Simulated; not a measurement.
What is wrong with this input? (AlNi3)

Someone meant to compute AlNi3 with PBE, plane waves and PAW and wrote this input.

```yaml
crystal:
  lattice:
    - [0.0, 1.4826950858, 1.4826950858]
    - [1.4826950858, 0.0, 1.4826950858]
    - [1.4826950858, 1.4826950858, 0.0]
  atoms:
    - { symbol: Al, position: [0.5, 0.5, 0.5] }
    - { symbol: Ni, position: [0.25, 0.25, 0.25] }
    - { symbol: Ni, position: [0.0, 0.0, 0.0] }
    - { symbol: Ni, position: [0.75, 0.75, 0.75] }
basis:
  ecutwfc: 420
kpoints:
  mp_grid: { grid: [14, 14, 14] }
hamiltonian:
  xc: pbe
scf:
  occupations: { method: gaussian, width: 0.1 }
  max_iter: 94
output:
  forces: true
  stress: true
  eigenvalues: true
```

Command:

```bash
dft run input.yaml --threads 1 --pin off --max-ram 2560MiB --backend cpu --events-out ev --progress --plain --runs-dir out
```

From the log (HF is the Harris–Foulkes energy, dr2 the density residual in eV):

```text
Pseudopotential: Al, paw, valence charge 3, recommended cutoff 420 eV (normal)
Pseudopotential: Ni, paw, valence charge 18, recommended cutoff 420 eV (normal)
Crystal: 4 atoms, lattice volume = 6.519 Å³
Basis set: ecut = 420 eV, 137 PW (Γ), exchange–correlation on 30×30×30 points (8 copies of the dense FFT grid, shifted against one another)
Bands: 35, of which v1, the nominal top of the filled ones, is band 29 counted from 1 (28 counted from 0)
Symmetry: 48 space group operations
Space group: Fm-3m (ITA 225), of the structure as read, at distance tolerance 1.9e-5 Å
k-points: 104 of 2744
Initial density: superposition of atomic densities, corrected by the library's trained network
SCF iter   1: HF=-17888.336480 eV  Δρ=3.64e0  dr2=4.92e2
SCF iter   2: HF=-17843.787813 eV  Δρ=3.16e0  dr2=3.06e2
SCF iter   3: HF=-17733.414019 eV  Δρ=2.23e0  dr2=1.72e2
SCF iter   4: HF=-17647.487497 eV  Δρ=6.05e-1  dr2=1.24e1
   ...
automatic band count: iteration 8 solves 34 bands in place of 35: the levels show a gap, and the empty bands left out lie too high to hold charge; the band table lists the bands solved (type scf.n_extra_bands for more)
SCF iter   9: HF=-17641.159886 eV  Δρ=1.82e-4  dr2=9.46e-7
automatic band count: iteration 9 solves 35 bands in place of 34: the levels no longer show a gap clear of their residuals, so the SCF keeps every band
SCF iter  10: HF=-17641.159885 eV  Δρ=5.32e-5  dr2=8.32e-8
SCF iter  11: F=-17641.159885 eV  HF=-17641.159885 eV  Δρ=8.10e-6  dr2=1.50e-9
Error: refused after 11 iterations: one_centre_occupation = 4.76e0 (threshold 2.00e0); read on the Al atom at site 0 (counted from 0), in its partial waves of l = 2. The loop had accepted its state. The figure is how many electrons the atom's PAW partial-wave expansion lays in one spin orbital inside its sphere …
```

**Question.** Which fault does the input hold?
A. A functional's name that the program doesn't know
B. Lattice vectors converted from bohr twice
C. No empty bands beside a smearing
D. Cartesian positions typed as fractional ones
E. A smearing that washes the moments out

**Answer.** B. Every length is 0.529 of its true value, so the cell is crushed to 15 % of its volume. The cure is the vectors in angstrom.

Mended input, as a difference (which also takes the iteration limit of the reference run):

```diff
 crystal:
   lattice:
-    - [0.0, 1.4826950858, 1.4826950858]
-    - [1.4826950858, 0.0, 1.4826950858]
-    - [1.4826950858, 1.4826950858, 0.0]
+    - [0.0, 2.8018887551, 2.8018887551]
+    - [2.8018887551, 0.0, 2.8018887551]
+    - [2.8018887551, 2.8018887551, 0.0]
 scf:
-  max_iter: 94
```

The mended run converges, with a pressure of 7.11 GPa, no gap.

The mended run took 9.9 s on 1 thread of Intel(R) Xeon(R) Processor @ 2.70GHz, on a shared host, peak memory 0.43 GiB.